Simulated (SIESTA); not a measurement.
**AlP under changes of volume**

One of the cells (20.494 Å³/atom); the others are scaled copies at fixed shape and fractional positions:

```
P Al
1.0
     3.86348    0.00000    0.00000
    -1.93174    3.34587    0.00000
     0.00000    0.00000    6.34144
P Al
2 2
Cartesian
  1.9317 1.1153 5.5483
  0.0000 2.2306 2.3776
  1.9317 1.1153 3.1712
  0.0000 2.2306 0.0004
```

Measurements of this composition are mostly on another form, of space group No. 216.

* Program: SIESTA 5.4.2
* Functional: PBEsol
* Potentials or basis: PseudoDojo 0.4 standard (PBEsol files)
* Basis: DZP (energy shift 0.003 Ry)
* Grid cutoff: 500 Ry
* Energy shift: 0.003 Ry
* k mesh: 8 × 8 × 4
* Occupations: fermi-dirac, width 0.05 eV
* Spin: no spin polarisation

```csv
volume (Å³/atom),energy over the lowest point (meV/atom),pressure (GPa),gap on the mesh (eV),largest force (eV/Å)
19.264,28.55,7.0,1.77,0.014
19.674,13.67,4.7,1.79,0.011
20.084,4.32,2.6,1.81,0.008
20.494,0.00,0.8,1.83,0.006
20.903,?,?,?,?
21.313,4.59,-2.5,1.86,0.001
21.723,12.67,-3.8,1.88,0.002
```

Problem. What does the run at 20.903 Å³/atom give?

Solution. Energy over the lowest point 0.23 meV/atom; pressure -0.9 GPa; gap on the mesh 1.85 eV; largest force 0.003 eV/Å.

Worked out: A Birch-Murnaghan fit of order 3 (a polynomial in V^(-2/3)) to the other rows has its minimum at 20.68 Å³/atom with B0 = V·E''(V) = 86 GPa and B' = 4.0 at fixed shape and positions, which overstates the stiffness. It gives 0.23 meV/atom at 20.903 Å³/atom, against the run's 0.23, and -dE/dV = -0.9 GPa, against -0.9. A straight line through the other rows of the gap, of slope 0.901 eV per unit of ln V, gives 1.84 eV, against the run's 1.85.

Energies are extrapolated to zero smearing.

Caveats: the basis of atomic orbitals isn't converged, which shifts pressures, moduli and gaps.

A mesh can miss the band edges.

Run times: 7 timed runs behind this (PBEsol single point; inputs of 4 atoms) needed 44 to 54 s of wall time each (median 48 s), on one thread of Intel Xeon 6975P-C (Granite Rapids). Launch command of the longest: `siesta < AlP.fdf > AlP.out 2>&1`. The hosts were shared, so the times are rough.
